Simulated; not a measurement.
The system is Al2O3.

```
Al O
1.0
     4.43348   -2.86990    0.00000
     4.43348    2.86990    0.00000
    -2.18855    0.00000    4.65786
Al O
4 6
Direct
  0.74202 0.92725 0.41896
  0.25798 0.07275 0.58104
  0.92725 0.74202 0.91896
  0.07275 0.25798 0.08104
  0.39269 0.18062 0.35495
  0.95736 0.04264 0.25000
  0.81938 0.60731 0.14505
  0.60731 0.81938 0.64505
  0.04264 0.95736 0.75000
  0.18062 0.39269 0.85495
```

The cell comes from a database or a generator and needn't be the stable form of this composition.

| Item | Value |
| --- | --- |
| Program | unnamed code |
| Task | relaxation of cell and atoms |
| Functional | BLYP |
| Potentials or basis | built-in PAW |
| Cutoff | 420 eV (not typed: the program's choice for these potentials) |
| k mesh | 6 × 6 × 6 |
| Occupations | fermi-dirac, width 0.05 eV |
| Spin | no spin polarisation |

At the start: volume 11.85 Å³/atom.

Task: Where does the relaxation end?

Result: It ends after 11 steps and the volume is 12.20 Å³/atom (+2.9 %); space group C2/c (No. 15, to 0.05 Å).

Step by step:
| step | energy change (eV) | largest force (eV/Å) | volume (Å³) |
| --- | --- | --- | --- |
| 1 | 0.0000 | 0.0704 | 118.53 |
| 2 | -0.0127 | 0.0792 | 119.94 |
| 3 | -0.0140 | 0.0442 | 121.51 |
| 4 | -0.0144 | 0.0339 | 121.61 |
| 5 | -0.0150 | 0.0284 | 121.65 |
| 6 | -0.0152 | 0.0030 | 121.62 |
| 7 | -0.0328 | 0.0034 | 121.62 |
| 8 | -0.0315 | 0.0015 | 121.94 |
| 9 | -0.0332 | 0.0015 | 121.94 |
| 10 | -0.0330 | 0.0002 | 121.99 |
| 11 | -0.0333 | 0.0002 | 121.99 |

Final structure:
```cif
data_structure
_symmetry_space_group_name_H-M 'P 1'
_symmetry_Int_Tables_number 1
_cell_length_a 5.3357
_cell_length_b 5.3357
_cell_length_c 5.1975
_cell_angle_alpha 110.702
_cell_angle_beta 110.702
_cell_angle_gamma 65.273
_cell_volume 121.99
loop_
_atom_site_label
_atom_site_type_symbol
_atom_site_fract_x
_atom_site_fract_y
_atom_site_fract_z
_atom_site_occupancy
Al1 Al 0.74477 0.92515 0.42270 1
Al2 Al 0.25523 0.07485 0.57730 1
Al3 Al 0.92515 0.74477 0.92270 1
Al4 Al 0.07485 0.25523 0.07730 1
O1 O 0.39324 0.17217 0.34702 1
O2 O 0.96150 0.03850 0.25000 1
O3 O 0.82783 0.60676 0.15298 1
O4 O 0.60676 0.82783 0.65298 1
O5 O 0.03850 0.96150 0.75000 1
O6 O 0.17217 0.39324 0.84702 1
```

Caveat: the plane-wave basis is chosen anew once the cell has moved, so the energies of steps on either side of that aren't comparable; the pressure holds a Pulay correction of +0.8 GPa for the finite cutoff; the PAW data sets come from PBE, with cores solved anew for the run's functional, which leaves a small shift of forces and pressure.

Cost: the BLYP cell relaxation behind this (10 atoms in its input) took 56 s of wall time on 4 threads of Arm Neoverse V1, with a peak memory of 0.56 GiB. Launch command: `dft run input.yaml --threads 4 --pin off --max-ram 11264MiB --backend cpu --events-out ev --progress --plain --runs-dir out`. The host was shared, and the program was a development build.
